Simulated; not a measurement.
A plane-wave DFT run (scalar-relativistic PAW potentials unless the input names others): input and command.

```yaml
crystal:
  lattice:
    - [4.4778766849, 0.0, 0.0]
    - [-2.2389383425, 3.8779549642, 0.0]
    - [0.0, 0.0, 21.9474253135]
  atoms:
    - { symbol: Ga, position: [0.6666666667, 0.3333333333, 0.2136925893] }
    - { symbol: Bi, position: [0.0, 0.0, 0.0064654925] }
    - { symbol: Ga, position: [0.3333333333, 0.6666666667, 0.0474529921] }
    - { symbol: Bi, position: [0.3333333333, 0.6666666667, 0.1719492482] }
    - { symbol: Ga, position: [0.0, 0.0, 0.3813173615] }
    - { symbol: Bi, position: [0.6666666667, 0.3333333333, 0.337963711] }
    - { symbol: Bi, position: [0.6666666667, 0.3333333333, 0.7030507518] }
    - { symbol: Ga, position: [0.0, 1.0, 0.4936826385] }
    - { symbol: Bi, position: [0.3333333333, 0.6666666667, 0.537036289] }
    - { symbol: Ga, position: [0.3333333333, 0.6666666667, 0.6613074107] }
    - { symbol: Bi, position: [1.0, 0.0, 0.8685345075] }
    - { symbol: Ga, position: [0.6666666667, 0.3333333333, 0.8275470079] }
basis:
  ecutwfc: "80 eV"
kpoints:
  mp_grid: { grid: [9, 9, 2] }
hamiltonian:
  xc: pbesol
scf:
  occupations: { method: gaussian, width: 0.1 }
  max_iter: 80
output:
  forces: true
  eigenvalues: true
  stress: true
```

```bash
dft run input.yaml --threads 2 --pin off --max-ram 5120MiB --backend cpu --events-out ev --progress --plain --runs-dir out
```

Abridged log:
```
Basis set: ecut = 80 eV, 627 PW (Γ), exchange–correlation on 30×30×144 points (8 copies of the dense FFT grid, shifted against one another)
Bands: 101, of which v1, the nominal top of the filled ones, is band 84 counted from 1 (83 counted from 0)
Symmetry: 12 space group operations
k-points: 24 of 162
SCF iter   1: F=—  HF=-93360.543912 eV  |F-HF|=—  |Δ(HF+E_count)|=         —  Δρ=1.12e0  dr2=4.18e3  ethr=1.77e-3  ⟨swp⟩=7.8  Hψ=11223  notcnv=0  defer=12
SCF iter   2: F=—  HF=-91688.919027 eV  |F-HF|=—  |Δ(HF+E_count)|=    1.67e3  Δρ=3.93e-1  dr2=8.95e2  ethr=1.77e-3  ⟨swp⟩=15.0  Hψ=20587  notcnv=0  defer=148
SCF iter   3: F=—  HF=-91187.279731 eV  |F-HF|=—  |Δ(HF+E_count)|=    5.02e2  Δρ=1.30e-1  dr2=1.93e2  ethr=1.77e-3  ⟨swp⟩=13.0  Hψ=16387  notcnv=0  defer=179
SCF iter   4: F=—  HF=-91152.979836 eV  |F-HF|=—  |Δ(HF+E_count)|=    3.43e1  Δρ=2.92e-2  dr2=5.28e0  ethr=1.77e-3  ⟨swp⟩=10.0  Hψ=8986  notcnv=0  defer=177
SCF iter   5: F=—  HF=-91152.322913 eV  |F-HF|=—  |Δ(HF+E_count)|=   6.57e-1  Δρ=7.86e-3  dr2=5.42e-1  ethr=1.77e-3  ⟨swp⟩=3.4  Hψ=5457  notcnv=0  defer=171
SCF iter   6: F=—  HF=-91152.211442 eV  |F-HF|=—  |Δ(HF+E_count)|=   1.11e-1  Δρ=2.74e-3  dr2=6.66e-2  ethr=3.23e-4  ⟨swp⟩=2.5  Hψ=4055  notcnv=0  defer=173
SCF iter   7: F=—  HF=-91152.199762 eV  |F-HF|=—  |Δ(HF+E_count)|=   1.17e-2  Δρ=8.70e-4  dr2=5.10e-3  ethr=3.97e-5  ⟨swp⟩=2.2  Hψ=4180  notcnv=0  defer=172
SCF iter   8: F=—  HF=-91152.199651 eV  |F-HF|=—  |Δ(HF+E_count)|=   1.12e-4  Δρ=2.77e-4  dr2=8.98e-4  ethr=3.03e-6  ⟨swp⟩=2.3  Hψ=3316  notcnv=0  defer=171
SCF iter   9: F=—  HF=-91152.199517 eV  |F-HF|=—  |Δ(HF+E_count)|=   1.34e-4  Δρ=7.81e-5  dr2=4.80e-5  ethr=5.35e-7  ⟨swp⟩=2.2  Hψ=3416  notcnv=0  defer=171
SCF iter  10: F=—  HF=-91152.165488 eV  |F-HF|=—  |Δ(HF+E_count)|=   3.40e-2  Δρ=7.56e-5  dr2=2.78e-5  ethr=2.85e-8  ⟨swp⟩=3.4  Hψ=4846  notcnv=0  defer=170
SCF iter  11: F=—  HF=-91152.165486 eV  |F-HF|=—  |Δ(HF+E_count)|=   1.84e-6  Δρ=4.37e-5  dr2=1.05e-5  ethr=1.66e-8  ⟨swp⟩=1.0  Hψ=2306  notcnv=0  defer=170
SCF iter  12: F=—  HF=-91152.165486 eV  |F-HF|=—  |Δ(HF+E_count)|=   1.63e-7  Δρ=8.50e-6  dr2=4.25e-7  ethr=6.25e-9  ⟨swp⟩=1.2  Hψ=2276  notcnv=0  defer=170
SCF iter  13: F=-91152.165486 eV  HF=-91152.165486 eV  |F-HF|=6.75e-8  |Δ(HF+E_count)|=   1.35e-8  Δρ=2.32e-6  dr2=7.73e-8  ethr=5.95e-11  ⟨swp⟩=13.9  Hψ=11664  notcnv=0
SCF 1 converged in 13 iterations: F = -91152.165486 eV  dr2 = 7.73e-8
SCF converged after 13 iterations
Free energy (F): -91152.165486 eV
Harris-Foulkes:  -91152.165486 eV  (|F-HF|=6.75e-8)
Internal energy: -91152.065442 eV  (E = F + TS)
E sigma→0 (E₀):  -91152.115464 eV
Entropy (-TS):   -0.100044 eV (-8.337 meV/atom)
Fermi energy:    6.961093 eV
--- Forces (eV/Å), atoms counted from 1 ---
  atom   1  Ga     0.00000000     0.00000000     1.03817412
  atom   2  Bi     0.00000000     0.00000000    13.23939289
  atom   3  Ga     0.00000000     0.00000000     2.61867387
  atom   4  Bi     0.00000000     0.00000000    -1.07699958
  atom   5  Ga     0.00000000     0.00000000    10.58589149
  atom   6  Bi     0.00000000     0.00000000    -0.33696527
  atom   7  Bi     0.00000000     0.00000000     1.07699958
  atom   8  Ga     0.00000000     0.00000000   -10.58589149
  atom   9  Bi     0.00000000     0.00000000     0.33696527
  atom  10  Ga     0.00000000     0.00000000    -1.03817412
  atom  11  Bi     0.00000000     0.00000000   -13.23939289
  atom  12  Ga     0.00000000     0.00000000    -2.61867387
--- Stress (GPa, compression-positive) ---
     -115.169553       0.000000       0.000000
        0.000000    -115.169553       0.000000
        0.000000       0.000000    -112.094325
  P = ⅓ Tr σ = -114.1445 GPa (-1141.445 kbar)
```

What should be changed?

The fault is a cutoff far too low (basis.ecutwfc: 420 → "80 eV", the first being the value of the sound run). Setting it back cures it. The log, from which this was withheld above, says: «Warning: basis.ecutwfc = 80 eV is below the records' recommended 420 eV, and the density's cutoff is lower with it unless basis.ecutrho_ratio is high enough to keep the records' density cutoff: compare with a run at a higher cutoff» The run converged all the same, with an energy at zero smearing 396.5 eV/atom above the reference's, pressure -114.14 GPa, largest force 13.239 eV/Å, no gap on the mesh, so convergence alone doesn't show that an input is right. A reference run on usual settings, whose relaxation ended at this geometry, converged, and the end of its own relaxation has pressure 0.19 GPa, largest force 0.001 eV/Å, no gap on the mesh.

Time: 6.3 s on 2 threads of Arm Neoverse V2, with other jobs on the host, peak memory 0.4 GiB.